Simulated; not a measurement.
Input and command of a calculation (plane waves; scalar-relativistic PAW potentials unless the input names others):

```yaml
crystal:
  lattice:
    - [3.8927040404, 0.0, -0.0034051262]
    - [0.0, 3.8927055297, 0.0]
    - [-1.9483094196, 0.0, 2.252661869]
  atoms:
    - { symbol: Ag, position: [0.0, 0.0, 0.0] }
    - { symbol: Ag, position: [0.5, 0.5, 0.0] }
basis:
  ecutwfc: 420
kpoints:
  mp_grid: { grid: [9, 9, 15], shift: [0.5, 0.5, 0.5] }
hamiltonian:
  xc: pbe
scf:
  occupations: { method: gaussian, width: 0.1 }
  n_extra_bands: 1
output:
  forces: true
  eigenvalues: true
  stress: true
```

```bash
dft run input.yaml --threads 4 --pin off --max-ram 8192MiB --backend cpu --events-out ev --progress --plain --runs-dir out
```

Abridged log:
```
Basis set: ecut = 420 eV, 657 PW (Γ), exchange–correlation on 54×54×40 points (8 copies of the dense FFT grid, shifted against one another)
Bands: 20, of which v1, the nominal top of the filled ones, is band 19 counted from 1 (18 counted from 0)
Symmetry: 8 space group operations
k-points: 340 of 1215
SCF iter   1: F=—  HF=-15181.009453 eV  |F-HF|=—  |Δ(HF+E_count)|=         —  Δρ=9.08e-4  dr2=5.55e-5  ethr=1.77e-3  ⟨swp⟩=3.9  Hψ=24666  notcnv=0
SCF iter   2: F=—  HF=-15181.010205 eV  |F-HF|=—  |Δ(HF+E_count)|=   7.52e-4  Δρ=5.05e-4  dr2=1.65e-5  ethr=1.46e-7  ⟨swp⟩=3.0  Hψ=18900  notcnv=0
SCF iter   3: F=—  HF=-15181.010283 eV  |F-HF|=—  |Δ(HF+E_count)|=   7.75e-5  Δρ=9.54e-5  dr2=1.05e-6  ethr=4.35e-8  ⟨swp⟩=2.0  Hψ=10555  notcnv=0
SCF iter   4: F=-15181.010285 eV  HF=-15181.010285 eV  |F-HF|=4.21e-8  |Δ(HF+E_count)|=   2.32e-6  Δρ=1.58e-5  dr2=4.66e-8  ethr=2.76e-9  ⟨swp⟩=2.0  Hψ=10438  notcnv=0
SCF iter   5: F=-15181.010285 eV  HF=-15181.010285 eV  |F-HF|=1.55e-10  |Δ(HF+E_count)|=   4.84e-8  Δρ=3.10e-6  dr2=2.67e-9  ethr=1.23e-10  ⟨swp⟩=2.0  Hψ=10336  notcnv=0
SCF iter   6: F=-15181.010285 eV  HF=-15181.010285 eV  |F-HF|=1.07e-10  |Δ(HF+E_count)|=  5.82e-10  Δρ=1.01e-6  dr2=2.22e-10  ethr=7.03e-12  ⟨swp⟩=2.0  Hψ=19604  notcnv=0
SCF 1 converged in 6 iterations: F = -15181.010285 eV  dr2 = 2.22e-10
SCF converged after 6 iterations
Free energy (F): -15181.010285 eV
Harris-Foulkes:  -15181.010285 eV  (|F-HF|=1.07e-10)
Internal energy: -15181.007967 eV  (E = F + TS)
E sigma→0 (E₀):  -15181.009126 eV
Entropy (-TS):   -0.002319 eV (-1.159 meV/atom)
Fermi energy:    17.418899 eV
--- Forces (eV/Å), atoms counted from 1 ---
  atom   1  Ag     0.00000000     0.00000000     0.00000000
  atom   2  Ag     0.00000000     0.00000000     0.00000000
--- Stress (GPa, compression-positive) ---
        8.667467       0.000000       0.347212
        0.000000       8.562623       0.000000
        0.347212       0.000000       0.089678
  P = ⅓ Tr σ = 5.7733 GPa (57.733 kbar)
```

Apart from outputs, the input differs from a reference run on usual settings in kpoints.mp_grid.shift: not typed → [0.5, 0.5, 0.5]; scf.n_extra_bands: not typed → 1. The reference, at the same geometry (not necessarily relaxed), gave pressure 5.63 GPa, largest force 0.000 eV/Å, no gap on the mesh. This run converged in 6 SCF iterations (reference: 6) with an energy at zero smearing 3.33 meV/atom below the reference's, pressure 5.77 GPa, largest force 0.000 eV/Å, no gap on the mesh.

It took 2.5 s on 4 threads of Intel(R) Xeon(R) 6975P-C (Granite Rapids) (shared host), peak memory 0.51 GiB.